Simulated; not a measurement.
## ZnSiP2: input, output and frames of a trajectory

Computed with DFT PBE, scalar-relativistic, plane waves, PAW. Cutoff 420 eV, shifted (0.5, 0.5, 0.5 steps) 2×2×2 k-points, Fermi–Dirac smearing of 0.02 eV. The mesh is coarse. No spin polarisation.

16 atoms, starting at 1.00 times the perfect crystal's volume (space group I-42d, the cell as given, not relaxed at this level); Langevin thermostat at 200 K (friction 0.02 fs⁻¹), fixed cell; 46 steps of 6 fs. The run is short and not equilibrated. The time step is on the long side.

The run converged.

Command:
```bash
dft run input.yaml --threads 4 --pin off --max-ram 5120MiB --backend cpu --events-out ev --progress --plain --runs-dir out
```

Input:
```yaml
crystal:
  lattice:
    - [2.6867032364, 2.6867032364, -5.2300306318]
    - [2.6867032364, 2.6867032364, 5.2300306318]
    - [5.3734064728, -5.3734064728, 0.0]
  atoms:
    - { symbol: Zn, position: [0.0, 0.0, 0.0] }
    - { symbol: Zn, position: [0.5, 0.5, 0.5] }
    - { symbol: Zn, position: [0.0, 0.5, 0.75] }
    - { symbol: Zn, position: [0.5, 0.0, 0.25] }
    - { symbol: Si, position: [0.5, 0.5, 0.0] }
    - { symbol: Si, position: [0.0, 0.0, 0.5] }
    - { symbol: Si, position: [0.0, 0.5, 0.25] }
    - { symbol: Si, position: [0.5, 0.0, 0.75] }
    - { symbol: P, position: [0.1336506, 0.3836506, 0.0086506] }
    - { symbol: P, position: [0.6336506, 0.8836506, 0.5086506] }
    - { symbol: P, position: [0.6163494, 0.8663494, 0.9913494] }
    - { symbol: P, position: [0.1163494, 0.3663494, 0.4913494] }
    - { symbol: P, position: [0.6163494, 0.3663494, 0.7586506] }
    - { symbol: P, position: [0.1163494, 0.8663494, 0.2586506] }
    - { symbol: P, position: [0.6336506, 0.3836506, 0.2413494] }
    - { symbol: P, position: [0.1336506, 0.8836506, 0.7413494] }
basis:
  ecutwfc: 420
kpoints:
  mp_grid: { grid: [2, 2, 2], shift: [0.5, 0.5, 0.5] }
hamiltonian:
  xc: pbe
scf:
  occupations: { method: fermi_dirac, width: 0.02 }
  lower_state_search: "off"
  convergence: { dr2_threshold: 1.0e-07 }
output:
  forces: true
  stress: true
md:
  timestep: 6.0
  n_steps: 46
  ensemble: nvt_langevin
  temperature: 200.0
  initial_velocities: maxwell_boltzmann
  seed: 24588
  friction: 0.02
```

Output (its end):
```
...
SCF 47 converged in 8 iterations: F = -21869.854461 eV  dr2 = 5.68e-8
md step    46: t =   276.00 fs T =   214.2 K  F+E_penalty+E_count = -21869.85446061 eV  E_kin = 0.443008 eV  P_inst = 2.5000 GPa (8 SCF iters)
SCF converged after 8 iterations
Free energy (F): -21869.854461 eV
Harris-Foulkes:  -21869.854461 eV  (|F-HF|=3.91e-8)
Internal energy: -21869.854461 eV  (E = F + TS)
E sigma→0 (E₀):  -21869.854461 eV
Fermi energy:    7.652896 eV
--- Per-component energies (eV) ---
  E_band       = 109.235304
  E_kinetic    = 1256.845361
  E_local      = -8980.906551  (includes V_loc(G=0)·N_el)
  E_nonlocal   = 2815.811962
  E_hartree    = 3771.053235
  E_xc         = -1268.519335
  E_vxc        = -890.043578  (∫ρ·V_xc dr)
  E_paw        = -13903.909863  (= ΣΔE_a)
  E_vpaw       = -1634.570717  (= ΣTr[D̂ρ^β])
  E_aug_tail   = -0.001400  (compensation charges beyond the density's cutoff)
  E_ewald      = -5560.227871
  E_smearing   = -0.000000  (= −TS)
  E_closure    = -0.000000  (closes the sum)
  Σ components = -21869.854461   (vs F -21869.854461, Δ=0.00e0)
--- Forces (eV/Å), atoms counted from 1 ---
  atom   1  Zn    -0.38680683    -0.01748519     0.13343224
  atom   2  Zn     0.35994414    -0.04525920     0.17051141
  atom   3  Zn    -0.51618453    -0.06511366    -0.24919721
  atom   4  Zn    -0.22109286     0.56538117     0.42177039
  atom   5  Si     0.19238928     0.59184994    -0.73753744
  atom   6  Si     0.21305686    -0.75996937     0.72326149
  atom   7  Si    -0.34697282    -0.09517428     0.10148820
  atom   8  Si     0.08998175     0.15525234     0.66039185
  atom   9  P     -0.13930940    -0.39494359     0.48920539
  atom  10  P      0.43275485    -0.56226201    -1.00526550
  atom  11  P      0.01016196    -0.03213162    -0.84022381
  atom  12  P      0.60531576     0.30657815     0.10942505
  atom  13  P     -0.28927480    -0.33191829     0.24669453
  atom  14  P     -0.85388463     0.08654837    -0.63756203
  atom  15  P      0.09729313     0.26668137     0.57103146
  atom  16  P      0.75263018     0.33197720    -0.15741424
  max |Σ_I F_I| component: 1.18e-5 eV/Å
--- Stress (GPa, compression-positive) ---
        2.309444       0.151855      -0.260675
        0.151855       2.427007       0.234444
       -0.260675       0.234444       2.293492
  P = ⅓ Tr σ = 2.3433 GPa (23.433 kbar)
--- MD trajectory: 46 steps, t = 0.0 → 276.0 fs ---
  final state: T = 214.2 K   F+E_penalty+E_count = -21869.85446061 eV   E_kin = 0.443008 eV
```

Frames along the run (Å, eV/Å; dE is the potential energy from the first frame):

```xyz
16
Lattice="2.687 2.687 -5.230 2.687 2.687 5.230 5.373 -5.373 0.000" Properties=species:S:1:pos:R:3:forces:R:3 pbc="T T T" time_fs=0.00 dE_eV=0.0000 T_K=188
Zn    0.000    0.000    0.000    0.000    0.000   -0.043
Zn    5.373    0.000    0.000    0.000    0.000   -0.043
Zn    5.373   -2.687    2.615    0.000    0.000   -0.043
Zn    2.687    0.000   -2.615    0.000    0.000   -0.043
Si    2.687    2.687    0.000    0.000    0.000   -0.101
Si    2.687   -2.687    0.000    0.000    0.000   -0.101
Si    2.687    0.000    2.615    0.000    0.000   -0.101
Si    5.373   -2.687   -2.615    0.000    0.000   -0.101
P     1.436    1.343    1.308   -0.029   -0.094    0.072
P     6.810    1.343    1.308   -0.029   -0.094    0.072
P     9.310   -1.343    1.308    0.029    0.094    0.072
P     3.937   -1.343    1.308    0.029    0.094    0.072
P     6.717   -1.436   -1.308    0.094    0.029    0.072
P     4.030    1.250    3.923    0.094    0.029    0.072
P     4.030    1.436   -1.308   -0.094   -0.029    0.072
P     6.717   -1.250    3.923   -0.094   -0.029    0.072
16
Lattice="2.687 2.687 -5.230 2.687 2.687 5.230 5.373 -5.373 0.000" Properties=species:S:1:pos:R:3:forces:R:3 pbc="T T T" time_fs=24.00 dE_eV=0.2322 T_K=138
Zn    0.052   -0.003    0.017   -0.460    0.095   -0.261
Zn    5.413    0.027    0.007   -0.220   -0.240    0.134
Zn    5.352   -2.653    2.660    0.403    0.036   -0.528
Zn    2.704   -0.023   -2.640   -0.106   -0.029   -0.025
Si    2.659    2.638   -0.014   -0.115    0.660   -0.070
Si    2.763   -2.681   -0.011   -0.416   -0.230    0.128
Si    2.657    0.044    2.670    0.072   -0.632   -0.351
Si    5.416   -2.715   -2.661    0.597    0.451    0.284
P     1.402    1.340    1.323    0.017    0.208    0.306
P     6.856    1.300    1.321    0.048    0.667   -0.449
P     9.321   -1.368    1.247    0.151   -0.045    0.311
P     3.954   -1.328    1.353   -0.192    0.457   -0.156
P     6.760   -1.353   -1.324   -0.523   -1.395    0.280
P     4.026    1.250    3.958    0.563    0.034   -0.100
P     4.011    1.402   -1.269    0.141    0.080   -0.415
P     6.755   -1.244    3.847    0.040   -0.118    0.912
16
Lattice="2.687 2.687 -5.230 2.687 2.687 5.230 5.373 -5.373 0.000" Properties=species:S:1:pos:R:3:forces:R:3 pbc="T T T" time_fs=42.00 dE_eV=0.2125 T_K=191
Zn    0.059    0.009    0.004   -0.062   -0.009    0.091
Zn    5.407    0.048    0.025    0.163   -0.399    0.197
Zn    5.330   -2.657    2.698    0.342    0.125   -0.108
Zn    2.707   -0.053   -2.634   -0.042    0.164   -0.157
Si    2.613    2.640   -0.006    0.618   -0.021    0.142
Si    2.829   -2.681   -0.061   -0.820    0.437    1.005
Si    2.660    0.004    2.668   -0.086   -0.059    0.220
Si    5.463   -2.711   -2.706   -0.290   -0.092    0.498
P     1.391    1.360    1.397    0.023   -0.066   -0.095
P     6.899    1.346    1.306    0.068    0.245   -0.476
P     9.340   -1.379    1.221    0.107   -0.216    0.250
P     3.965   -1.289    1.401    0.005   -0.199   -0.716
P     6.734   -1.454   -1.318   -0.424   -0.032    0.222
P     4.056    1.256    3.955    0.260   -0.271   -0.129
P     4.011    1.363   -1.250   -0.191    0.537   -0.391
P     6.797   -1.252    3.923    0.327   -0.142   -0.554
16
Lattice="2.687 2.687 -5.230 2.687 2.687 5.230 5.373 -5.373 0.000" Properties=species:S:1:pos:R:3:forces:R:3 pbc="T T T" time_fs=66.00 dE_eV=0.4163 T_K=172
Zn    0.061   -0.017    0.025    0.569   -0.016    0.098
Zn    5.406    0.025    0.063    0.282    0.133   -0.286
Zn    5.321   -2.663    2.715    0.132    0.106    0.426
Zn    2.713   -0.082   -2.627    0.321    0.308   -0.206
Si    2.634    2.657    0.049    0.258   -0.473   -0.228
Si    2.847   -2.618   -0.028    0.236   -0.168    0.297
Si    2.666   -0.009    2.691   -0.075    0.297    0.260
Si    5.503   -2.700   -2.720   -0.810   -0.838   -0.041
P     1.406    1.410    1.466    0.089   -0.735   -0.479
P     6.939    1.427    1.258   -0.027   -0.735    0.202
P     9.408   -1.457    1.208   -0.219    0.809    0.714
P     4.010   -1.250    1.425   -0.315   -0.470   -0.521
P     6.700   -1.541   -1.291    0.203    1.159    0.367
P     4.134    1.241    3.925   -0.543   -0.055    0.257
P     3.975    1.392   -1.252    0.236    0.002   -0.136
P     6.849   -1.289    3.963   -0.338    0.677   -0.725
16
Lattice="2.687 2.687 -5.230 2.687 2.687 5.230 5.373 -5.373 0.000" Properties=species:S:1:pos:R:3:forces:R:3 pbc="T T T" time_fs=84.00 dE_eV=0.4481 T_K=186
Zn    0.083   -0.026    0.051    0.384    0.140   -0.197
Zn    5.428    0.028    0.106    0.331    0.524   -0.723
Zn    5.297   -2.669    2.743    0.287    0.334   -0.028
Zn    2.749   -0.086   -2.635    0.252    0.288   -0.118
Si    2.702    2.610    0.038   -0.793    0.654    0.146
Si    2.890   -2.557    0.016    0.000   -1.011   -0.234
Si    2.674    0.044    2.745    0.244   -0.302   -0.583
Si    5.472   -2.735   -2.737   -0.060    0.119    0.879
P     1.423    1.403    1.485    0.028   -0.359   -0.672
P     6.967    1.410    1.245    0.014   -0.233    0.250
P     9.408   -1.447    1.238    0.025    0.493    0.460
P     4.038   -1.204    1.381   -0.708   -0.394    0.732
P     6.715   -1.453   -1.248   -0.159   -0.560   -0.065
P     4.161    1.210    3.925   -0.309    0.682    0.514
P     4.000    1.439   -1.257    0.554   -0.934   -0.305
P     6.825   -1.277    3.933   -0.091    0.559   -0.054
16
Lattice="2.687 2.687 -5.230 2.687 2.687 5.230 5.373 -5.373 0.000" Properties=species:S:1:pos:R:3:forces:R:3 pbc="T T T" time_fs=108.00 dE_eV=0.4084 T_K=210
Zn    0.120   -0.028    0.082   -0.367    0.289   -0.244
Zn    5.492    0.069    0.125   -0.626    0.150   -0.439
Zn    5.301   -2.700    2.759    0.488    0.645   -0.199
Zn    2.819   -0.112   -2.604   -0.183    0.395   -0.136
Si    2.663    2.630    0.044    0.305    0.473   -0.266
Si    2.923   -2.607    0.054   -0.682   -0.073    0.026
Si    2.698    0.069    2.725    0.564    0.341    0.009
Si    5.489   -2.715   -2.682   -0.259    0.370    0.970
P     1.405    1.370    1.451    0.182    0.181   -0.212
P     6.980    1.352    1.268    0.308    0.417    0.316
P     9.381   -1.385    1.302    0.327   -0.522   -0.006
P     4.017   -1.185    1.428    0.129   -0.502   -0.007
P     6.682   -1.381   -1.210    0.194   -1.243   -0.202
P     4.157    1.273    4.041   -0.086   -0.135   -0.446
P     4.093    1.434   -1.310   -0.618   -0.327    0.886
P     6.810   -1.211    3.941    0.324   -0.460   -0.049
16
Lattice="2.687 2.687 -5.230 2.687 2.687 5.230 5.373 -5.373 0.000" Properties=species:S:1:pos:R:3:forces:R:3 pbc="T T T" time_fs=126.00 dE_eV=0.5632 T_K=165
Zn    0.134   -0.022    0.117   -0.734    0.042   -0.438
Zn    5.521    0.087    0.168   -0.967   -0.396   -0.600
Zn    5.319   -2.680    2.756    0.371    0.301   -0.137
Zn    2.831   -0.116   -2.625   -0.311    0.366    0.148
Si    2.634    2.740    0.020    0.978   -1.204    0.367
Si    2.845   -2.673    0.080    0.277    0.900   -0.475
Si    2.706    0.061    2.693    0.022    0.237    0.665
Si    5.440   -2.668   -2.575    0.456   -0.589   -0.572
P     1.376    1.347    1.410    0.786    0.885    0.218
P     6.991    1.338    1.280   -0.094    0.106    0.824
P     9.395   -1.378    1.341   -0.394    0.046    0.207
P     3.993   -1.221    1.442    0.341   -0.555   -0.452
P     6.658   -1.423   -1.219    0.354    0.483    0.007
P     4.143    1.299    4.068   -0.033   -0.609   -0.840
P     4.109    1.369   -1.277   -0.603    0.800    0.569
P     6.832   -1.204    3.950   -0.450   -0.814    0.508
16
Lattice="2.687 2.687 -5.230 2.687 2.687 5.230 5.373 -5.373 0.000" Properties=species:S:1:pos:R:3:forces:R:3 pbc="T T T" time_fs=150.00 dE_eV=0.3673 T_K=249
Zn    0.120   -0.025    0.137   -0.157   -0.065   -0.293
Zn    5.485    0.071    0.180   -0.637   -0.134   -0.470
Zn    5.318   -2.624    2.747    0.338   -0.258    0.036
Zn    2.800   -0.102   -2.593   -0.204    0.554    0.131
Si    2.652    2.745    0.053    0.552   -0.126    0.013
Si    2.784   -2.652    0.041    0.795   -0.482    0.315
Si    2.675    0.130    2.703   -0.017   -1.437    0.013
Si    5.443   -2.693   -2.529   -0.072   -0.382   -0.359
P     1.429    1.438    1.410   -0.215   -0.081    0.116
P     6.966    1.327    1.373   -0.072    0.406   -0.141
P     9.350   -1.349    1.408    0.343   -0.256   -0.333
P     4.007   -1.285    1.433   -0.833    0.471   -0.288
P     6.657   -1.414   -1.238    0.768    0.478    0.518
P     4.134    1.213    3.981   -0.293    0.826    0.234
P     4.025    1.429   -1.194    0.304    0.489   -0.229
P     6.831   -1.280    3.966   -0.600   -0.003    0.737
16
Lattice="2.687 2.687 -5.230 2.687 2.687 5.230 5.373 -5.373 0.000" Properties=species:S:1:pos:R:3:forces:R:3 pbc="T T T" time_fs=168.00 dE_eV=0.3928 T_K=214
Zn    0.098   -0.056    0.126    0.161    0.217   -0.036
Zn    5.435    0.042    0.166   -0.216    0.413   -0.123
Zn    5.317   -2.608    2.742   -0.143   -0.003   -0.208
Zn    2.794   -0.057   -2.574   -0.490    0.643    0.509
Si    2.707    2.755    0.042   -0.299    0.235    0.884
Si    2.839   -2.707    0.059   -1.064    0.231    0.043
Si    2.642    0.092    2.718    0.029   -0.387   -0.472
Si    5.444   -2.721   -2.542   -0.290    0.240    0.836
P     1.427    1.506    1.442   -0.026   -0.820   -0.398
P     6.921    1.396    1.480    0.321   -0.545   -1.153
P     9.361   -1.368    1.449    0.410   -0.055   -0.661
P     3.922   -1.280    1.381    0.044    0.421    0.470
P     6.712   -1.378   -1.185   -0.107   -0.164   -0.318
P     4.126    1.223    3.935    0.148    0.028    1.010
P     3.983    1.505   -1.202    0.842   -0.634   -0.253
P     6.760   -1.321    4.021    0.678    0.180   -0.128
16
Lattice="2.687 2.687 -5.230 2.687 2.687 5.230 5.373 -5.373 0.000" Properties=species:S:1:pos:R:3:forces:R:3 pbc="T T T" time_fs=192.00 dE_eV=0.3667 T_K=260
Zn    0.041   -0.050    0.115    0.542    0.261   -0.025
Zn    5.395    0.051    0.161    0.194    0.257   -0.348
Zn    5.328   -2.603    2.756   -0.051    0.297   -0.328
Zn    2.750    0.044   -2.564   -0.013   -0.304    1.011
Si    2.767    2.826    0.120   -0.527   -1.353   -0.004
Si    2.743   -2.696    0.114    0.133   -0.015   -0.250
Si    2.632    0.070    2.706    0.564    0.350   -0.256
Si    5.434   -2.701   -2.502   -0.033    0.339    0.502
P     1.416    1.477    1.444    0.256   -0.275   -0.504
P     6.881    1.424    1.490    0.070   -1.007   -0.390
P     9.399   -1.362    1.471   -0.192    0.912   -0.175
P     3.880   -1.245    1.353    0.417   -0.070    0.755
P     6.780   -1.399   -1.169   -0.687    0.361   -0.202
P     4.121    1.197    4.019   -0.402    0.570   -0.246
P     4.038    1.522   -1.221   -0.162   -0.447    0.636
P     6.777   -1.273    4.069   -0.108    0.123   -0.177
16
Lattice="2.687 2.687 -5.230 2.687 2.687 5.230 5.373 -5.373 0.000" Properties=species:S:1:pos:R:3:forces:R:3 pbc="T T T" time_fs=210.00 dE_eV=0.3675 T_K=222
Zn    0.003   -0.013    0.126    0.843    0.143   -0.216
Zn    5.353    0.049    0.156    0.269   -0.021   -0.464
Zn    5.335   -2.595    2.758    0.198    0.060   -0.247
Zn    2.721    0.107   -2.527    0.045   -0.766    0.301
Si    2.780    2.777    0.186   -0.200   -0.694   -0.962
Si    2.702   -2.666    0.165    0.372   -0.519   -0.503
Si    2.680    0.102    2.664    0.149   -0.430    1.086
Si    5.429   -2.654   -2.431   -0.176    0.101   -0.183
P     1.474    1.405    1.413   -0.667    0.577   -0.186
P     6.854    1.336    1.417   -0.173   -0.024    0.752
P     9.383   -1.254    1.445   -0.356   -0.087    0.517
P     3.872   -1.234    1.389    0.790   -0.473    0.337
P     6.770   -1.392   -1.141   -0.074    0.177    0.137
P     4.073    1.197    4.074   -0.102    0.982   -0.611
P     4.084    1.478   -1.232   -0.269    0.501    0.564
P     6.795   -1.255    4.107   -0.648    0.471   -0.321
16
Lattice="2.687 2.687 -5.230 2.687 2.687 5.230 5.373 -5.373 0.000" Properties=species:S:1:pos:R:3:forces:R:3 pbc="T T T" time_fs=234.00 dE_eV=0.3863 T_K=179
Zn   -0.010    0.052    0.142    0.363    0.152   -0.277
Zn    5.338    0.051    0.113    0.169   -0.263   -0.060
Zn    5.360   -2.552    2.769    0.425   -0.777    0.011
Zn    2.729    0.101   -2.502   -0.265   -0.518   -0.257
Si    2.791    2.708    0.136   -0.347    0.417    0.062
Si    2.702   -2.670    0.206   -0.645    0.158   -0.302
Si    2.716    0.050    2.730    0.317    0.135   -0.142
Si    5.389   -2.604   -2.379   -0.015   -0.659   -0.513
P     1.490    1.349    1.396   -0.252    0.604    0.415
P     6.817    1.236    1.436   -0.003    1.383    0.336
P     9.337   -1.184    1.434   -0.359   -0.933    0.624
P     3.986   -1.289    1.449   -0.518    0.065   -0.090
P     6.733   -1.384   -1.118    0.694    0.094   -0.013
P     4.002    1.296    4.073    0.842    0.045    0.190
P     4.111    1.473   -1.218   -0.529    0.040    0.299
P     6.718   -1.201    4.120    0.122    0.056   -0.284
16
Lattice="2.687 2.687 -5.230 2.687 2.687 5.230 5.373 -5.373 0.000" Properties=species:S:1:pos:R:3:forces:R:3 pbc="T T T" time_fs=252.00 dE_eV=0.3232 T_K=216
Zn   -0.018    0.075    0.154    0.050    0.015    0.137
Zn    5.317    0.034    0.076    0.399    0.013    0.282
Zn    5.396   -2.558    2.777    0.249   -0.902   -0.084
Zn    2.706    0.037   -2.502   -0.010    0.145   -0.089
Si    2.768    2.737    0.075   -0.225    0.095    1.250
Si    2.664   -2.661    0.199    0.143    0.587   -0.174
Si    2.782    0.042    2.783   -0.448    0.449   -0.606
Si    5.373   -2.627   -2.393   -0.013    0.242   -0.382
P     1.460    1.401    1.412    0.520   -0.050    0.556
P     6.759    1.332    1.450    0.423    0.082    0.197
P     9.332   -1.236    1.523   -0.163   -0.491   -0.623
P     4.047   -1.297    1.464   -1.167   -0.064   -0.162
P     6.755   -1.368   -1.101    0.008    0.127   -0.760
P     4.053    1.390    4.084    0.098   -0.823    0.412
P     4.062    1.457   -1.199    0.100    0.352   -0.303
P     6.698   -1.201    4.093    0.035    0.225    0.350
16
Lattice="2.687 2.687 -5.230 2.687 2.687 5.230 5.373 -5.373 0.000" Properties=species:S:1:pos:R:3:forces:R:3 pbc="T T T" time_fs=276.00 dE_eV=0.3279 T_K=214
Zn    0.032    0.075    0.194   -0.387   -0.017    0.133
Zn    5.277    0.067    0.068    0.360   -0.045    0.171
Zn    5.480   -2.624    2.765   -0.516   -0.065   -0.249
Zn    2.700    0.010   -2.470   -0.221    0.565    0.422
Si    2.732    2.761    0.186    0.192    0.592   -0.738
Si    2.625   -2.607    0.181    0.213   -0.760    0.723
Si    2.773    0.108    2.761   -0.347   -0.095    0.101
Si    5.328   -2.619   -2.435    0.090    0.155    0.660
P     1.501    1.428    1.431   -0.139   -0.395    0.489
P     6.732    1.405    1.528    0.433   -0.562   -1.005
P     9.318   -1.273    1.586    0.010   -0.032   -0.840
P     3.920   -1.317    1.464    0.605    0.307    0.109
P     6.767   -1.335   -1.171   -0.289   -0.332    0.247
P     4.091    1.355    4.151   -0.854    0.087   -0.638
P     4.014    1.543   -1.249    0.097    0.267    0.571
P     6.641   -1.205    4.157    0.753    0.332   -0.157
```

Wall time of the runs with 16 atoms in the input: PBE single point, 2.7 s; PBE dynamics run, 90 s. They ran on 4 threads (processor not recorded). This isn't a like-for-like benchmark. The program was a development build.
